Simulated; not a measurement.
# Structure relaxation of TaCr2

Level of theory: DFT PBE, scalar-relativistic, plane waves, PAW.

The start is a database structure of TaCr2, space group Fd-3m (No. 227).

Input of the last, converged step (default PAW datasets):

```yaml
crystal:
  lattice:
    - [0.0, 3.4489565263, 3.4489565263]
    - [3.4489565263, 0.0, 3.4489565263]
    - [3.4489565263, 3.4489565263, 0.0]
  atoms:
    - { symbol: Ta, position: [0.75, 0.75, 0.75] }
    - { symbol: Ta, position: [0.5, 0.5, 0.5] }
    - { symbol: Cr, position: [0.125, 0.125, 0.625] }
    - { symbol: Cr, position: [0.125, 0.625, 0.125] }
    - { symbol: Cr, position: [0.125, 0.125, 0.125] }
    - { symbol: Cr, position: [0.625, 0.125, 0.125] }
basis:
  ecutwfc: 420
kpoints:
  mp_grid: { grid: [10, 10, 10] }
hamiltonian:
  xc: pbe
scf:
  occupations: { method: gaussian, width: 0.1 }
output:
  forces: true
  stress: true
  eigenvalues: true
relax:
  adjacent_minimum: "off"
  f_tol: 0.01
  max_steps: 80
  cell: { stress_tol: 0.05 }
```

Launched as:

```bash
dft run input.yaml --threads 1 --pin off --max-ram 2560MiB --backend cpu --events-out ev --progress --plain --runs-dir out
```

The run took 41 s on 1 thread of Intel(R) Xeon(R) Platinum 8488C (Sapphire Rapids), on a shared host, peak memory 0.51 GiB.

The program printed at the end:

```
SCF converged after 9 iterations
Free energy (F): -33376.228648 eV
Harris-Foulkes:  -33376.228648 eV  (|F-HF|=1.46e-11)
Internal energy: -33376.196778 eV  (E = F + TS)
E sigma→0 (E₀):  -33376.212713 eV
Entropy (-TS):   -0.031869 eV (-5.312 meV/atom)
Fermi energy:    18.987670 eV
--- Per-component energies (eV) ---
  E_band       = -811.199963
  E_kinetic    = 2101.696041
  E_local      = -6412.454806  (includes V_loc(G=0)·N_el)
  E_nonlocal   = 340.732385
  E_hartree    = 2731.636657
  E_xc         = -997.449137
  E_vxc        = -1123.232112  (∫ρ·V_xc dr)
  E_paw        = -21571.194801  (= ΣΔE_a)
  E_vpaw       = -1181.216484  (= ΣTr[D̂ρ^β])
  E_aug_tail   = 0.001698  (compensation charges beyond the density's cutoff)
  E_ewald      = -9569.164815
  E_smearing   = -0.031869  (= −TS)
  E_closure    =  0.000000  (closes the sum)
  Σ components = -33376.228648   (vs F -33376.228648, Δ=0.00e0)
--- Forces (eV/Å), atoms counted from 1 ---
  atom   1  Ta     0.00000000     0.00000000     0.00000000
  atom   2  Ta     0.00000000     0.00000000     0.00000000
  atom   3  Cr     0.00000000     0.00000000     0.00000000
  atom   4  Cr     0.00000000     0.00000000     0.00000000
  atom   5  Cr     0.00000000     0.00000000     0.00000000
  atom   6  Cr     0.00000000     0.00000000     0.00000000
  max |Σ_I F_I| component: 4.34e-18 eV/Å
--- Stress (GPa, compression-positive) ---
       -0.025576       0.000000       0.000000
        0.000000      -0.025576       0.000000
        0.000000       0.000000      -0.025576
  P = ⅓ Tr σ = -0.0256 GPa (-0.256 kbar)
--- Relaxed structure (3 steps of the walk, 3 accepted, 1 SCFs on fresh bases) ---
  F+E_penalty+E_count = -33376.22864760 eV   max|allowed force component| = 1.022e-17 eV/Å   (the final SCF, on the basis selected at the relaxed cell)
  cell:  # Å, volume = 83.2859 Å³
    - [0.000000, 3.466148, 3.466148]
    - [3.466148, 0.000000, 3.466148]
    - [3.466148, 3.466148, 0.000000]
  atoms:
    - { symbol: Ta, position: [0.75, 0.75, 0.75] }
    - { symbol: Ta, position: [0.5, 0.5, 0.5] }
    - { symbol: Cr, position: [0.125, 0.125, 0.625000] }
    - { symbol: Cr, position: [0.125, 0.625000, 0.125000] }
    - { symbol: Cr, position: [0.125, 0.125, 0.125] }
    - { symbol: Cr, position: [0.625000, 0.125, 0.125000] }
```

Total energies depend on the potentials used, so only differences within one code and one set of settings carry meaning.

The result has space group Fd-3m (No. 227). Around Ta lie 12 Cr at 2.87 Å and 4 Ta at 3.00 Å; Cr is coordinated by 6 Cr at 2.45 Å and 6 Ta at 2.87 Å.

Against the elements it lies at -0.12 eV/atom. Formation energies are uncorrected and refer to the elements' standard structures at the same level.

For metals, differences of a few meV/atom aren't resolved. Spin–orbit coupling is left out.

Symmetry constrained the relaxation, so the result can be a saddle point.